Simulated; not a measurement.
## CdS: which shells make which states

```
Cd S
1.0
     0.00000    2.91000    2.91000
     2.91000    0.00000    2.91000
     2.91000    2.91000    0.00000
Cd S
1 1
Direct
  0.00000 0.00000 0.00000
  0.75000 0.75000 0.75000
```

Atom numbers follow the list: Cd1, S2.

The cell is COD entry 1011260, as deposited and not checked against the literature; nothing was relaxed. It is an old determination, and later ones may differ.

Theory: DFT, PBE, all-electron LAPW, scalar-relativistic.

Numerical set-up: a Γ-centred 8×8×8 k mesh, Fermi–Dirac smearing of 0.01 eV, basis error target 1 meV/atom, no spin polarisation.

Weights are projections on a minimal set of Löwdin-orthogonalised atomic shells, summed over atoms of an element; the rest lies outside that basis, and weights on diffuse cation s shells are inflated where empty shells are missing from it. Energies are in eV from the valence-band top.

Points: W (-0.500, -0.250, 0.250), Γ (0.000, 0.000, 0.000).

```
           state              character
    W, -11.84 eV  S 3s 88 %, Cd 4d 11 %
     W, -7.51 eV   Cd 4d 93 %, S 3p 7 %
     W, -7.49 eV             Cd 4d 97 %
     W, -7.30 eV            Cd 4d 100 %
     W, -7.25 eV             Cd 4d 98 %
     W, -6.62 eV                      ?
     W, -3.93 eV  S 3p 61 %, Cd 5s 36 %
     W, -2.29 eV              S 3p 91 %
     W, -2.21 eV                      ?
    Γ, -12.41 eV                      ?
Γ, -7.75 eV (×3)   Cd 4d 92 %, S 3p 8 %
Γ, -7.26 eV (×2)            Cd 4d 100 %
 Γ, 0.00 eV (×3)                      ?
```

Question: Fill in "character" for the row "W, -6.62 eV".

Answer: Cd 4d 88 %, S 3s 11 %.

Question: Fill in "character" for the row "Γ, -12.41 eV".

Answer: S 3s 69 %, Cd 5s 30 %.

Question: Give the missing entry: row "W, -2.21 eV", column "character".

Answer: S 3p 90 %, Cd 4d 7 %.

Question: Give the missing entry: row "Γ, 0.00 eV (×3)", column "character".

Answer: S 3p 91 %, Cd 4d 8 %.

Run time: the run behind this (2 atoms in its input) needed 15 s on one thread (processor not recorded). The program was a development build.
